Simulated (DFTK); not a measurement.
# In2Pt (Damiaoite) (Fm-3m) in DFTK: further runs

The runs below take In2Pt (Damiaoite) through single point, with PBE.

Everything below comes from runs of DFTK 0.8.2. Logs are shortened: lines on timing, memory, paths and dates and some standing lists are left out, and cuts for length are marked.

**1. The undisturbed crystal**

It takes space group Fm-3m (No. 225, cubic). The conventional cell has a = 6.364 Å, b = 6.364 Å, c = 6.364 Å, α = 90.00°, β = 90.00°, γ = 90.00°. Pt (site symmetry m-3m) has 8 In at 2.76 Å as nearest neighbours. Around In (site symmetry -43m) lie 4 Pt at 2.76 Å.

**2. Single point, PBE, 21.47 Å³/atom (strain = -0.04)**

run.jl reads:

```julia
using DFTK
using PseudoPotentialData
using Unitful, UnitfulAtomic
using LinearAlgebra, Printf
include("save.jl")
disable_threading()

# lattice vectors are the columns
lattice = austrip(1u"Å") * [      -0.06364          3.182        3.11836;
                    3.182       -0.06364        3.11836;
                    3.182          3.182            0.0]
symbols   = [:Pt, :In, :In]
positions = [[0.0, 0.0, 0.0],
             [0.75, 0.75, 0.75],
             [0.25, 0.25, 0.25]]
pseudopotentials = PseudoFamily("dojo.nc.sr.pbe.v0_4_1.standard.upf")
elements = Dict(s => ElementPsp(s, pseudopotentials) for s in unique(symbols))
atoms    = [elements[s] for s in symbols]

build_model(lattice, positions; symmetries=true) =
    model_DFT(lattice, atoms, positions;
              functionals=PBE(),
              temperature=austrip(0.05u"eV"),
              smearing=Smearing.FermiDirac(),
              symmetries)
Ecut  = 42.0  # hartree
kgrid = [5, 5, 5]
tol   = 1e-6
to_GPa = ustrip(uconvert(u"GPa", 1u"hartree/bohr^3"))

model = build_model(lattice, positions)
basis = PlaneWaveBasis(model; Ecut, kgrid)
display(basis)
scfres = self_consistent_field(basis;
                               tol,
                               nbandsalg=AdaptiveBands(model; n_bands_converge=28))
display(scfres.energies)
@printf "Fermi level: %.6f eV\n" ustrip(auconvert(u"eV", something(scfres.εF, NaN)))
forces = compute_forces_cart(scfres)
println("Forces (eV/Å)")
for (s, f) in zip(symbols, forces)
    @printf "%-3s %12.6f %12.6f %12.6f\n" s ustrip.(auconvert.(u"eV/Å", f))...
end
stress = compute_stresses_cart(scfres)
println("Stress (GPa)")
display(round.(stress * to_GPa; digits=4))
println("Levels at the first k-point (eV): ", round.(ustrip.(auconvert.(u"eV", scfres.eigenvalues[1][1:scfres.n_bands_converge])); digits=4))
save_scf!(scfres; forces, stress)
```

Potentials or basis: dojo.nc.sr.pbe.v0_4_1.standard.upf (PBE).

The run is started by

```console
julia --threads=1 run.jl  # save.jl only writes the numbers to a file and isn't shown; printed stress counts tension as positive; times include loading and compiling
```

The log of the run:

```text
PlaneWaveBasis discretization:

    Ecut                 : 42.0 Ha
    fft_size             : (54, 54, 54), 157464 total points
    kgrid                : MonkhorstPack([5, 5, 5])
    num.   red. kpoints  : 125
    num. irred. kpoints  : 27

    Discretized Model(gga_x_pbe+gga_c_pbe, 3D):
        lattice (in Bohr)    : [-0.120262 , 6.01311   , 5.89285   ]
                               [6.01311   , -0.120262 , 5.89285   ]
                               [6.01311   , 6.01311   , 0         ]
        unit cell volume     : 434.66 Bohr³

        atoms                : In₂Pt
        pseudopot. family    : PseudoFamily("dojo.nc.sr.pbe.v0_4_1.standard.upf")

        num. electrons       : 44
        spin polarization    : none
        temperature          : 0.0018375 Ha
        smearing             : DFTK.Smearing.FermiDirac()

        terms                : Kinetic()
                               AtomicLocal()
                               AtomicNonlocal()
                               Ewald(nothing)
                               PspCorrection()
                               Hartree()
                               Xc(gga_x_pbe, gga_c_pbe)
                               Entropy()
n     Energy            log10(ΔE)   log10(Δρ)   Diag   Δtime
---   ---------------   ---------   ---------   ----   ------
  1   -263.5024739412                   -0.72    6.8    20.6s
  2   -263.5389942308       -1.44       -1.12    1.3    8.08s
  3   -263.5452931501       -2.20       -1.64    2.9    10.9s
  4   -263.5456117090       -3.50       -2.39    1.1    7.90s
  5   -263.5456286610       -4.77       -2.86    3.0    10.6s
  6   -263.5456326479       -5.40       -3.21    2.0    9.32s
  7   -263.5456328339       -6.73       -3.86    1.8    8.18s
  8   -263.5456328629       -7.54       -3.95    2.6    10.8s
  9   -263.5456328691       -8.21       -5.07    1.0    7.93s
 10   -263.5456328695       -9.40       -4.99    3.7    13.5s
 11   -263.5456328695      -10.18       -5.30    1.0    7.92s
 12   -263.5456328696      -10.68       -6.18    2.0    9.71s
Energy breakdown (in Ha):
    Kinetic             121.2369062
    AtomicLocal         -192.2977960
    AtomicNonlocal      -21.6944244
    Ewald               -172.6978516
    PspCorrection       7.8141276
    Hartree             58.0615420
    Xc                  -63.9675928
    Entropy             -0.0005439

    total               -263.545632869553
Fermi level: 9.158604 eV
Forces (eV/Å)
Pt      0.000000     0.000000     0.000000
In      0.000000     0.000000    -0.363415
In     -0.000000    -0.000000     0.363415
Stress (GPa)
3×3 StaticArraysCore.SMatrix{3, 3, Float64, 9} with indices SOneTo(3)×SOneTo(3):
 -6.4799  -2.4367   0.0
 -2.4367  -6.4799   0.0
  0.0      0.0     -6.4164
Levels at the first k-point (eV): [-89.3069, -43.5036, -43.4868, -43.4646, -5.7284, -5.7259, -5.5405, -5.5388, -5.5376, -5.2389, -5.2191, -5.1976, -4.9862, -4.9853, -0.8622, 4.8517, 4.8719, 4.9001, 6.2599, 6.2619, 10.1075, 13.3636, 13.4709, 13.7326, 13.7928, 13.9045, 13.9907, 14.9953]
```

Run time: 4.1 min. Hardware: 1 thread of Intel Xeon 6975P-C (Granite Rapids), shared host; peak memory 2.3 GiB.

What came out:

```yaml
Free_energy: -7171.4420 eV
Pressure: 6.5 GPa
Largest_force: 0.363 eV/Å
Band_gap_on_the_k_mesh: none (metal or under the smearing width)
```

**3. Single point, PBE, 21.48 Å³/atom (strain = -0.02)**

Changes to run.jl since step 2:

```diff
@@ -8,4 +8,4 @@
 # lattice vectors are the columns
-lattice = austrip(1u"Å") * [      -0.06364          3.182        3.11836;
-                    3.182       -0.06364        3.11836;
+lattice = austrip(1u"Å") * [      -0.03182          3.182        3.15018;
+                    3.182       -0.03182        3.15018;
                     3.182          3.182            0.0]
```

Potentials or basis: dojo.nc.sr.pbe.v0_4_1.standard.upf (PBE).

The run is started by

```console
julia --threads=1 run.jl  # save.jl only writes the numbers to a file and isn't shown; printed stress counts tension as positive; times include loading and compiling
```

Wall time 3.9 min (1 thread of Intel Xeon 6975P-C (Granite Rapids), shared host); peak memory 2.4 GiB.

Results (log left out):

```yaml
Free_energy: -7171.4568 eV
Pressure: 6.3 GPa
Largest_force: 0.186 eV/Å
Band_gap_on_the_k_mesh: none (metal or under the smearing width)
```
